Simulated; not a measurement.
# LaNiC2: relaxed, then solved by several methods

What cell, bands and charges does LaNiC2 have, and do the methods agree? The runs shown use PAW and LAPW. Its runs: cell and atoms relaxed (PAW and LAPW); the reference run (LAPW and PAW); no relativity (LAPW).

Computed with an electronic-structure code (DFT PBE, with the methods named in each step, unless a step's input says otherwise).

1 further run of the same task is left out (it didn't finish). Runs told in other sessions of the task aren't counted.

### Step 1. The starting structure

Symmetry: Amm2, No. 38, orthorhombic system. The conventional cell has a = 3.997 Å, b = 4.539 Å, c = 6.119 Å, α = 90.00°, β = 90.00°, γ = 90.00°. La (site symmetry mm2) has 8 C at 2.80 to 2.83 Å and 6 Ni at 3.10 to 3.11 Å in its first shell of neighbours. Around Ni (site symmetry mm2) lie 4 C at 1.97 to 2.02 Å. C (site symmetry m) has 1 C at 1.36 Å and 2 Ni at 1.97 to 2.02 Å in its first shell of neighbours.

Structure file:

```cif
data_structure
_symmetry_space_group_name_H-M 'P 1'
_symmetry_Int_Tables_number 1
_cell_length_a 3.9968
_cell_length_b 3.8095
_cell_length_c 3.8095
_cell_angle_alpha 73.129
_cell_angle_beta 90.000
_cell_angle_gamma 90.000
_cell_volume 55.51
loop_
_atom_site_label
_atom_site_type_symbol
_atom_site_fract_x
_atom_site_fract_y
_atom_site_fract_z
_atom_site_occupancy
La1 La 0.00000 0.00054 0.00054 1
Ni1 Ni 0.50000 0.61158 0.61158 1
C1 C 0.50000 0.45108 0.15180 1
C2 C 0.50000 0.15180 0.45108 1
```

Atoms are numbered in the order of the input: La1, Ni2, C3, C4.

### Step 2. Cell and atoms relaxed, PAW

input.yaml reads:

```yaml
crystal:
  lattice:
    - [3.99680262, 0.0, 0.0]
    - [0.0, 2.26940313, 3.0597332]
    - [0.0, -2.26940313, 3.0597332]
  atoms:
    - { symbol: La, position: [0.0, 0.00053969, 0.00053969] }
    - { symbol: Ni, position: [0.5, 0.61157844, 0.61157844] }
    - { symbol: C, position: [0.5, 0.45107842, 0.15180245] }
    - { symbol: C, position: [0.5, 0.15180245, 0.45107842] }
kpoints:
  mp_grid: { grid: [9, 10, 10] }
scf:
  occupations: { method: fermi_dirac, width: 0.05 }
hamiltonian:
  xc: pbe
  pseudopotentials: { kind: paw }
output:
  forces: true
  stress: true
  write_density: true
  write_potential: true
  elf: true
  volumetric_format: npy
relax:
  f_tol: 0.005
  max_steps: 50
  cell: {}
```

The run is started by

```console
$ dft run input.yaml --threads 2 --pin off --max-ram 6144MiB --backend cpu --events-out ev --progress --plain --runs-dir out
```

Standard output (excerpt; [...] marks lines left out):

```text
[...]
Pseudopotentials: kind: paw
Pseudopotential: La, paw, valence charge 11, recommended cutoff 420 eV (normal)
Pseudopotential: Ni, paw, valence charge 18, recommended cutoff 420 eV (normal)
Pseudopotential: C, paw, valence charge 4, recommended cutoff 420 eV (normal)
Functional definition: PBE
[...]
Crystal: 4 atoms, lattice volume = 55.506 Å³
Basis set: ecut = 420 eV, 1109 PW (Γ), exchange–correlation on 54×54×54 points (8 copies of the dense FFT grid, shifted against one another)
Bands: 23, of which v1, the nominal top of the filled ones, is band 19 counted from 1 (18 counted from 0)
Symmetry: 4 space group operations
Space group: Amm2 (ITA 38), of the structure as read, at distance tolerance 3.8e-5 Å
k-points: 155 of 900 (time reversal used)
[...]
SCF iter   1: F=—  HF=-12592.727329 eV  |F-HF|=—  |Δ(HF+E_count)|=         —  Δρ=8.92e-3  dr2=3.31e-2  ethr=1.77e-3  ⟨swp⟩=4.4  Hψ=14171  notcnv=0
[...]
relax step   1: F+E_penalty+E_count = -12592.72564416 eV  Δ(F+E_penalty+E_count) = +0.000e0 eV  max|allowed force component| = 1.259e-1 eV/Å  Δτ_max = 0.0000 Å  P = +1.580 GPa  Ω = 55.506 Å³  (7 SCF iters, dr2 threshold 1.00e-7 eV, accepted)
[...]
relax step   3: F+E_penalty+E_count = -12592.72805940 eV  Δ(F+E_penalty+E_count) = -2.415e-3 eV  max|allowed force component| = 4.114e-2 eV/Å  Δτ_max = 0.0052 Å  P = +0.210 GPa  Ω = 55.997 Å³  energy of the carried Pulay correction = -6.181e-4 eV  (10 SCF iters, accepted)
[...]
relax step   4: F+E_penalty+E_count = -12592.72827388 eV  Δ(F+E_penalty+E_count) = -2.145e-4 eV  max|allowed force component| = 2.681e-2 eV/Å  Δτ_max = 0.0013 Å  P = +0.006 GPa  Ω = 56.047 Å³  energy of the carried Pulay correction = -6.811e-4 eV  (6 SCF iters, dr2 threshold 4.00e-7 eV, accepted)
[...]
SCF iter   4: F=—  HF=-12592.728313 eV  |F-HF|=—  |Δ(HF+E_count)|=   2.41e-7  Δρ=1.83e-5  dr2=1.55e-7  ethr=3.71e-9  ⟨swp⟩=2.1  Hψ=5308  notcnv=0
```

### Step 3. More of the same log: cell and atoms relaxed, PAW files

The log, continued (excerpt; [...] marks lines left out):

```text
[...]
SCF iter   5: F=-12592.728313 eV  HF=-12592.728313 eV  |F-HF|=2.57e-9  |Δ(HF+E_count)|=   1.33e-8  Δρ=3.81e-6  dr2=9.94e-9  ethr=4.20e-10  ⟨swp⟩=2.5  Hψ=5770  notcnv=0
[...]
relax step   5: F+E_penalty+E_count = -12592.72831251 eV  Δ(F+E_penalty+E_count) = -3.863e-5 eV  max|allowed force component| = 1.350e-2 eV/Å  Δτ_max = 0.0021 Å  P = +0.021 GPa  Ω = 56.046 Å³  energy of the carried Pulay correction = -6.789e-4 eV  (6 SCF iters, dr2 threshold 4.49e-8 eV, accepted)
[...]
relax step   7: F+E_penalty+E_count = -12592.72832382 eV  Δ(F+E_penalty+E_count) = +1.332e-6 eV  max|allowed force component| = 2.487e-5 eV/Å  Δτ_max = 0.0001 Å  P = +0.001 GPa  Ω = 56.044 Å³  energy of the carried Pulay correction = -6.764e-4 eV  (6 SCF iters, accepted)
[...]
--- Stress (GPa, compression-positive) ---
        0.016394       0.000000       0.000000
        0.000000      -0.000577       0.000000
        0.000000       0.000000       0.026616
  P = ⅓ Tr σ = 0.0141 GPa (0.141 kbar)
--- Band table (eV; the first three rows and the last of 155) ---
[... band rows left out ...]
[...]
--- Relaxed structure (7 steps of the walk, 6 accepted, 1 SCFs on fresh bases) ---
  F+E_penalty+E_count = -12592.72898766 eV   max|allowed force component| = 2.349e-5 eV/Å   (the final SCF, on the basis selected at the relaxed cell)
  cell:  # Å, volume = 56.0437 Å³
    - [4.00212438967304, 0.0, 0.0]
    - [0.0, 2.28353351596315, 3.0661867224193404]
    - [0.0, -2.28353351596315, 3.0661867224193404]
  atoms:
    - { symbol: La, position: [6.02334580756466e-36, -9.43841321755817e-6, -9.438413217558146e-6] }
    - { symbol: Ni, position: [0.5, 0.6125729461254118, 0.6125729461254118] }
    - { symbol: C, position: [0.5, 0.4503352952752029, 0.15210019701260266] }
    - { symbol: C, position: [0.5, 0.15210019701260266, 0.4503352952752029] }
```

Wall time 93 s (2 threads of Arm Neoverse V2, shared host); peak memory 0.54 GiB.

The steps of the relaxation:

```tsv
step	energy from step 1 (eV/cell)	largest force component (eV/Å)	pressure (GPa)	volume (Å³)
1	0.0000	0.1259	1.58	55.51
2x	0.0012	0.0647	-0.65	56.42
3	-0.0024	0.0411	0.21	56.00
4	-0.0026	0.0268	0.01	56.05
5	-0.0027	0.0135	0.02	56.05
6	-0.0027	0.0081	0.00	56.04
7	-0.0027	0.0000	0.00	56.04
8	-0.0033	0.0000	0.01	56.04
```

Step 1 is the start. Step 8 repeats the geometry before on a plane-wave basis chosen anew for that cell, so the energy can jump there without any move; the table keeps such jumps. 1 step was tried and not accepted (2; marked x where the table lists them).

| input's cell | before | after | change |
| --- | --- | --- | --- |
| a (Å) | 3.997 | 4.002 | +0.1 % |
| b (Å) | 3.809 | 3.823 | +0.4 % |
| c (Å) | 3.809 | 3.823 | +0.4 % |
| α (°) | 73.13 | 73.35 | +0.22° |
| volume (Å³/atom) | 13.88 | 14.01 | +1.0 % |

Largest move: Ni2, 0.01 Å, apart from the change of the cell.

This run gives: pressure 0.01 GPa; no gap.

### Step 4. The relaxed cell, LAPW

input.yaml reads:

```yaml
crystal:
  lattice:
    - [4.0021243897, 0.0, 0.0]
    - [0.0, 2.283533516, 3.0661867224]
    - [0.0, -2.283533516, 3.0661867224]
  atoms:
    - { symbol: La, position: [0.0, -9.4384e-06, -9.4384e-06] }
    - { symbol: Ni, position: [0.5, 0.6125729461, 0.6125729461] }
    - { symbol: C, position: [0.5, 0.4503352953, 0.152100197] }
    - { symbol: C, position: [0.5, 0.152100197, 0.4503352953] }
kpoints:
  mp_grid: { grid: [9, 10, 10] }
  band_path:
    path:
      - [0.0, 0.0, 0.0]
      - [0.0, 0.5, 0.5]
      - [0.0, 0.6113379579, 0.3886620421]
      - [0.0, 0.3886620421, -0.3886620421]
      - [0.0, 0.0, 0.0]
      - [0.5, 0.0, 0.0]
      - [0.5, 0.3886620421, -0.3886620421]
      - [0.5, 0.6113379579, 0.3886620421]
      - [0.5, 0.5, 0.5]
    npoints: 14
scf:
  occupations: { method: fermi_dirac, width: 0.05 }
hamiltonian:
  xc: pbe
  pseudopotentials: { kind: all_electron, lapw: { basis_error: 0.0005 } }
output:
  forces: true
  stress: true
  eigenvalues: true
  populations: true
```

The run is started by

```console
$ dft run input.yaml --threads 2 --pin off --max-ram 6144MiB --backend cpu --events-out ev --progress --plain --runs-dir out
```

Standard output:

```text
La: projections on atomic orbitals take those of the free atom 1s2 2s2 2p6 3s2 3p6 3d10 4s2 4p6 4d10 4f0 5s2 5p6 5d1 6s2, of charge +0.00 (hamiltonian.pseudopotentials.projection_atoms)
Ni: projections on atomic orbitals take those of the free atom 1s2 2s2 2p6 3s2 3p6 3d8 4s2, of charge +0.00 (hamiltonian.pseudopotentials.projection_atoms)
C: projections on atomic orbitals take those of the free atom 1s2 2s2 2p2, of charge +0.00 (hamiltonian.pseudopotentials.projection_atoms)
LAPW: plane waves up to 12.793 Å⁻¹, error target 5.0e-4 eV per atom; small_component_spin mean_spin; C in spheres of 0.681 Å, 6 of its electrons in bands, Dirac shells []; Ni in spheres of 0.982 Å, 18 of its electrons in bands, Dirac shells []; La in spheres of 0.982 Å, 39 of its electrons in bands, Dirac shells []
Engine: dft
Pseudopotentials: kind: all_electron
Pseudopotential: La, LAPW, valence charge 39, Koelling and Harmon's equation, gaussian nucleus
Pseudopotential: Ni, LAPW, valence charge 18, Koelling and Harmon's equation, gaussian nucleus
Pseudopotential: C, LAPW, valence charge 6, Koelling and Harmon's equation, gaussian nucleus
[... 1 set-up line as earlier in the session ...]
  parameter kappa = 0.804
  parameter beta = 0.06672455060314922
  exchange = pbe_x(kappa = kappa, mu = beta*pi^2/3)
  correlation = pbe_c(beta = beta)
Crystal: 4 atoms, lattice volume = 56.044 Å³
Basis set: ecut = 623.5469732465896 eV, 1977 PW (Γ), exchange–correlation at level 2
Bands: 42, of which v1, the nominal top of the filled ones, is band 35 counted from 1 (34 counted from 0)
[... 2 set-up lines as earlier in the session ...]
k-points: 155 of 900 (time reversal used)
Non-local potential: La, projectors of the file, none
Non-local potential: Ni, projectors of the file, none
Non-local potential: C, projectors of the file, none
Initial density: superposition of atomic densities (chi_scale 0.1, normalization cell, long waves kept (reshape's long-wave potential 0.00 eV rms))
Initial wavefunctions: plane waves of lowest kinetic energy (no species holds an atomic orbital)
Functional: x = pbe(κ = 0.804, μ = 0.2195149727645171), c = pbe(β = 0.06672455060314922)
iter 1 solved again at ethr=1.10e-2 eV; its pass at ethr=1.00e-1 eV (dr2=7.60e0 eV) is discarded
SCF iter   1: F=—  HF=-274567.953145 eV  |F-HF|=—  |Δ(HF+E_count)|=         —  Δρ=8.19e-2  dr2=7.62e0  ethr=1.10e-2  ⟨swp⟩=2.1  Hψ=42648  notcnv=0
preconditioner: auto → Kerker (q_TF=auto, 2.825 Å⁻¹)  [metal: Δε(μ)=0.014 eV  Ē_g=10.503 eV  σ=0.050 eV  W_gap=0.07  n_scr=22 (ndim 8)  ℏωp=25.8 eV  f_vac=0.000  D(μ)=1.95/eV (n_scr^D=16)]
SCF iter   2: F=—  HF=-274566.947557 eV  |F-HF|=—  |Δ(HF+E_count)|=    1.01e0  Δρ=6.58e-2  dr2=3.26e0  ethr=1.10e-2  ⟨swp⟩=2.4  Hψ=18827  notcnv=0
SCF iter   3: F=—  HF=-274566.767643 eV  |F-HF|=—  |Δ(HF+E_count)|=   1.80e-1  Δρ=5.64e-2  dr2=3.61e0  ethr=4.72e-3  ⟨swp⟩=3.0  Hψ=19315  notcnv=0
SCF iter   4: F=—  HF=-274565.907677 eV  |F-HF|=—  |Δ(HF+E_count)|=   8.60e-1  Δρ=2.01e-2  dr2=4.20e-1  ethr=4.72e-3  ⟨swp⟩=2.0  Hψ=18232  notcnv=0
SCF iter   5: F=—  HF=-274565.838557 eV  |F-HF|=—  |Δ(HF+E_count)|=         —  Δρ=9.45e-3  dr2=6.03e-2  ethr=6.09e-4  ⟨swp⟩=2.7  Hψ=19648  notcnv=0
the basis was enlarged: its passes take 550.2 KiB over the memory plan, 2 of 2 planned eigensolver slots
SCF iter   6: F=—  HF=-274565.837591 eV  |F-HF|=—  |Δ(HF+E_count)|=   9.66e-4  Δρ=9.66e-3  dr2=6.79e-2  ethr=8.74e-5  ⟨swp⟩=2.0  Hψ=18447  notcnv=0
iter 7 solved again at ethr=2.96e-6 eV; its pass at ethr=8.74e-5 eV (dr2=2.04e-3 eV) is discarded
SCF iter   7: F=—  HF=-274565.822452 eV  |F-HF|=—  |Δ(HF+E_count)|=   1.51e-2  Δρ=1.29e-3  dr2=2.05e-3  ethr=2.96e-6  ⟨swp⟩=2.0  Hψ=32078  notcnv=0
SCF iter   8: F=—  HF=-274565.822717 eV  |F-HF|=—  |Δ(HF+E_count)|=   2.64e-4  Δρ=1.15e-3  dr2=1.31e-3  ethr=2.96e-6  ⟨swp⟩=2.8  Hψ=18584  notcnv=0
SCF iter   9: F=—  HF=-274565.822440 eV  |F-HF|=—  |Δ(HF+E_count)|=   2.77e-4  Δρ=2.35e-4  dr2=6.36e-5  ethr=1.89e-6  ⟨swp⟩=2.1  Hψ=18455  notcnv=0
SCF iter  10: F=—  HF=-274565.822426 eV  |F-HF|=—  |Δ(HF+E_count)|=   1.39e-5  Δρ=1.28e-4  dr2=1.45e-5  ethr=9.22e-8  ⟨swp⟩=3.0  Hψ=19295  notcnv=0
SCF iter  11: F=—  HF=-274565.822426 eV  |F-HF|=—  |Δ(HF+E_count)|=   4.12e-8  Δρ=7.35e-5  dr2=3.88e-6  ethr=2.10e-8  ⟨swp⟩=3.0  Hψ=18768  notcnv=0
SCF iter  12: F=—  HF=-274565.822426 eV  |F-HF|=—  |Δ(HF+E_count)|=   3.20e-7  Δρ=2.89e-5  dr2=6.25e-7  ethr=5.63e-9  ⟨swp⟩=2.1  Hψ=18450  notcnv=0
SCF iter  13: F=—  HF=-274565.822426 eV  |F-HF|=—  |Δ(HF+E_count)|=   1.01e-8  Δρ=1.12e-5  dr2=1.05e-7  ethr=9.06e-10  ⟨swp⟩=2.7  Hψ=18632  notcnv=0
SCF iter  14: F=-274565.822426 eV  HF=-274565.822426 eV  |F-HF|=1.18e-8  |Δ(HF+E_count)|=   8.96e-9  Δρ=2.31e-6  dr2=4.56e-9  ethr=1.52e-10  ⟨swp⟩=2.3  Hψ=18492  notcnv=0
SCF 1 converged in 14 iterations: F = -274565.822426 eV  dr2 = 4.56e-9
NSCF: frozen V_eff on 113 k-points
SCF converged after 14 iterations
Free energy (F): -274565.822426 eV
Harris-Foulkes:  -274565.822426 eV  (|F-HF|=1.18e-8)
Internal energy: -274565.804468 eV  (E = F + TS)
E sigma→0 (E₀):  -274565.813447 eV
Entropy (-TS):   -0.017957 eV (-4.489 meV/atom)
Fermi energy:    15.723652 eV
--- Per-component energies (eV) ---
  E_band       = -11612.253824
  E_kinetic    = 290941.000440
  E_xc         = -7575.470735
  E_electrostatic = -557931.334173  (all electrons and nuclei)
  E_smearing   = -0.017957  (= −TS)
  E_closure    = 0.000000  (closes the sum)
  E_atoms      = -274534.377971  (free atoms, spherical and without spin; not in F)
  Σ components = -274565.822426   (vs F -274565.822426, Δ=0.00e0)
  Basis errors (estimates in eV, not in F): energy 2.6e-4 per atom: plane waves 2.4e-4 (1.5e-4 summed), levels above the bands 4.3e-24, relativity 4.2e-8, radial functions 2.1e-5, core shells 3.6e-7; eigenvalues (radial functions only) 1.6e-6; not estimated: angular momenta, meshes, grids; target (lapw.basis_error) 5.0e-4; muffin-tin radii C 0.681 Å, Ni 0.982 Å, La 0.982 Å
--- Forces (eV/Å), atoms counted from 1 ---
  atom   1  La     0.00000000    -0.00000000    -0.00059675
  atom   2  Ni    -0.00000000     0.00000000     0.00290237
  atom   3  C      0.00000000     0.00392509    -0.00115912
  atom   4  C     -0.00000000    -0.00392509    -0.00115912
  max |Σ_I F_I| component: 1.26e-5 eV/Å
--- Stress (GPa, compression-positive) ---
        0.024630       0.000000       0.000000
        0.000000      -0.052923      -0.000000
        0.000000      -0.000000       0.028985
  P = ⅓ Tr σ = 0.0002 GPa (0.002 kbar)
--- Band table (eV; the first three rows and the last of 155) ---
  k-point 0: bands = ["-797.7550", "-797.7507", "-797.7498", "-797.7464", "-797.7431", "-250.4086", "-250.3939", "-243.4096", "-176.9995", "-176.9981", "-176.9894", "-88.1042", "-81.0083", "-80.9914", "-80.9905", "-80.9874", "-80.9865", "-48.6124", "-48.5953", "-48.2905", "-16.7894", "-0.5377", "-0.4140", "-0.3318", "0.5453", "7.8706", "9.5509", "10.7863", "11.8806", "12.5248", "13.1681", "13.4897", "14.0284", "14.7391", "16.0713", "16.2174", "16.6170", "17.6973", "18.0756", "18.1712", "18.2242", "18.3204"]
  k-point 1: bands = ["-797.7550", "-797.7507", "-797.7498", "-797.7464", "-797.7431", "-250.4086", "-250.3939", "-243.4096", "-176.9995", "-176.9981", "-176.9894", "-88.1042", "-81.0083", "-80.9914", "-80.9905", "-80.9874", "-80.9865", "-48.6124", "-48.5953", "-48.2905", "-16.7830", "-0.5903", "-0.5252", "-0.3143", "0.6713", "7.7818", "9.5904", "10.9088", "11.7585", "12.6012", "13.1880", "13.4894", "13.8447", "14.6125", "16.0703", "16.4266", "16.6416", "17.7217", "18.0800", "18.1104", "18.2232", "18.3215"]
  k-point 2: bands = ["-797.7550", "-797.7507", "-797.7498", "-797.7464", "-797.7431", "-250.4086", "-250.3939", "-243.4096", "-176.9995", "-176.9981", "-176.9894", "-88.1042", "-81.0083", "-80.9914", "-80.9905", "-80.9874", "-80.9865", "-48.6124", "-48.5954", "-48.2904", "-16.7661", "-0.9195", "-0.4920", "-0.3034", "0.9093", "7.5656", "9.7229", "11.1621", "11.4596", "12.7907", "13.2365", "13.3804", "13.4989", "14.4574", "16.0412", "16.6583", "16.8187", "17.8323", "18.0469", "18.0917", "18.2497", "18.3108"]
  k-point 154: bands = ["-797.7550", "-797.7507", "-797.7498", "-797.7464", "-797.7431", "-250.4086", "-250.3939", "-243.4096", "-176.9995", "-176.9981", "-176.9894", "-88.1042", "-81.0082", "-80.9915", "-80.9905", "-80.9874", "-80.9864", "-48.6126", "-48.5958", "-48.2905", "-16.6324", "-1.0431", "-0.9244", "-0.6655", "0.8048", "7.8029", "8.7647", "10.8363", "11.4569", "12.4225", "13.1268", "13.6540", "13.7141", "14.2060", "15.5050", "17.4022", "17.8784", "17.9477", "17.9681", "18.0536", "18.0910", "18.3109"]
--- Löwdin populations: 4 sites ---
  site symbol       q [e]
     0     La     56.6315
     1     Ni     27.1837
     2      C      6.5066
     3      C      6.5066
  spilling = 0.001769 (of n_electrons = 97.000000)
```

Wall time 6.1 min (2 threads of Arm Neoverse V2, shared host); peak memory 1.7 GiB.

Read from it: pressure 0.00 GPa; no gap; largest force 0.004 eV/Å.

Levels at the path's labelled points, in eV from the Fermi level:

```tsv
point	band 31	band 32	band 33	band 34	band 35	band 36	band 37
Γ	-2.56	-2.23	-1.70	-0.98	0.35	0.49	0.89
Y	-3.17	-2.97	-2.08	-1.21	1.21	1.29	1.73
C0	-2.90	-2.57	-2.29	-1.23	0.21	1.44	1.90
Σ0	-2.90	-2.57	-2.29	-1.23	0.21	1.44	1.90
Γ	-2.56	-2.23	-1.70	-0.98	0.35	0.49	0.89
Z	-2.44	-2.20	-1.92	-0.75	-0.50	0.02	0.91
A0	-2.72	-2.28	-1.96	-1.64	0.08	1.58	2.13
E0	-2.72	-2.28	-1.96	-1.64	0.08	1.58	2.13
T	-2.59	-2.07	-1.95	-1.57	-0.22	1.69	2.15
```

(Continued in part 2 of 2.)
